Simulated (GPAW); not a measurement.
Runs of GPAW 26.7.0 on SnS2 (Berndtite-2T). Symmetry: P-3m1, No. 164, trigonal system. The conventional cell has a = 3.639 Å, b = 3.639 Å, c = 5.868 Å, α = 90.00°, β = 90.00°, γ = 120.00°. Sn (site symmetry -3m) is surrounded by 6 S at 2.56 Å. S (site symmetry 3m) is surrounded by 3 Sn at 2.56 Å. 

```csv
task,level,potentials or basis,spin,k mesh,cutoff (eV),smearing,maxiter,band path,band points,exx fraction,eigensolver,other keys,mesh quality,gap on the mesh (eV),pressure (GPa),largest force (eV/Å)
band structure,LDA,"the program's PAW data sets (release 1.2.1) made for this functional, pw",off,8 × 8 × 5,600,fermi-dirac 0.05 eV,150,"GMKGALHA,LM,KH",60,-,-,-,not flagged,(b),-1.0,(a)
hybrid scf,SCAN0,"GPAW PAW data sets (gpaw-data 1.2.1), pw",off,4 × 4 × 2,500,fermi-dirac 0.001 eV,40,-,-,0.25,-,-,coarse,3.29,-,-
band structure,revTPSS,"GPAW PAW data sets (gpaw-data 1.2.1), pw","SOC, no magnetisation",6 × 6 × 3,600,fermi-dirac 0.05 eV,150,"GMKGALHA,LM,KH",60,-,davidson,-,not flagged,1.53,2.0,0.11
one-shot levels on a semilocal density,r2SCAN,"GPAW PAW data sets (gpaw-data 1.2.1), pw",off,4 × 4 × 3,500,fermi-dirac 0.05 eV,100,-,-,-,-,"several, not listed",coarse,(c),-,-
hybrid scf,r2SCAN50,"GPAW PAW data sets (gpaw-data 1.2.1), pw",off,4 × 4 × 2,500,fermi-dirac 0.001 eV,40,-,-,0.5,-,-,coarse,4.87,-,-
```

Alike in all rows: cell as given.

Question: Estimate the missing entries.

Answer: (a) 0.04; (b) 1.29; (c) 1.75.

Caveats: some runs use coarse meshes; spin-orbit coupling is left out, which moves the levels of the heavy elements (some runs); the PAW data sets were made with another functional, which shifts forces and pressure a little (some runs); exact exchange converges slowly with the k mesh, and this mesh is small (some runs); the scaled meta-GGA exchange is a class typed in the script (some runs); spin-orbit coupling was added after a scalar SCF, so levels and gaps hold it while energy, forces, pressure and moments don't (some runs); this program's spin-orbit splittings come out too wide for heavy elements (some runs); this functional lacks dispersion, which binds the layers, so the pressure and a relaxed spacing across them are unreliable (some runs).

A k mesh can miss the band edges, and rows without SOC leave out spin-orbit coupling on Sn.

Runs at the PBE level aren't shown here.

Time and hardware: 5 timed runs behind this (inputs of 3 atoms) took 76 s to 45 min of wall time each (median 3.2 min), on one thread of Arm Neoverse V1 or Arm Neoverse V2. Among them: LDA band structure, 76 s; revTPSS band structure, 3.2 min. The times give a sense of scale, and aren't a controlled comparison. The hosts were shared with other jobs.
